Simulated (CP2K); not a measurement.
The system is GaAs.

```
As Ga
1.0
     3.99359    0.00000    0.00000
    -1.99680    3.45855    0.00000
     0.00000    0.00000    6.58611
As Ga
2 2
Direct
  0.66667 0.33333 0.87402
  0.33333 0.66667 0.37402
  0.66667 0.33333 0.49998
  0.33333 0.66667 0.99998
```

Measurements of this composition are mostly on another form, of space group No. 216.

Base run:

- Program: CP2K 2026.2
- Functional: r2SCAN
- Potentials or basis: POTENTIAL_UZH As GTH-PBE-q5, Ga GTH-PBE-q13; TZVP-MOLOPT-PBE-GTH basis
- Density cutoff: 9184 eV
- k mesh: 8 × 8 × 4
- Occupations: fermi-dirac, width 0.05 eV
- Spin: no spin polarisation

Its results: band gap on the k mesh 0.58 eV, direct; pressure 0.2 GPa; largest force 0.012 eV/Å.

After a change of settings the same cell gave: band gap on the k mesh 0.20 eV, direct; pressure 0.2 GPa; largest force 0.013 eV/Å. Which change was it?
A. functional from r2SCAN to PBE
B. functional from r2SCAN to LDA
C. functional from r2SCAN to AM05
D. functional from r2SCAN to PBEsol

B.

r2SCAN gives the wider gap, since meta-GGAs in the generalised Kohn-Sham scheme recover part of the derivative discontinuity.

Caveats: the potentials were made for another functional, which shifts forces and pressure; the basis of atomic orbitals isn't converged, which shifts pressures, moduli and gaps.

Timing: 7 timed runs behind this (inputs of 4 atoms) took 46 s to 2.2 min of wall time each (median 56 s), on one thread of Arm Neoverse V2. Of these: LDA single point, 46 s; PBEsol single point, 47 s; AM05 single point, 52 s; PBE single point, 56 s; r2SCAN single point, 2.2 min. This isn't a like-for-like benchmark. The hosts were shared, so the times are rough.
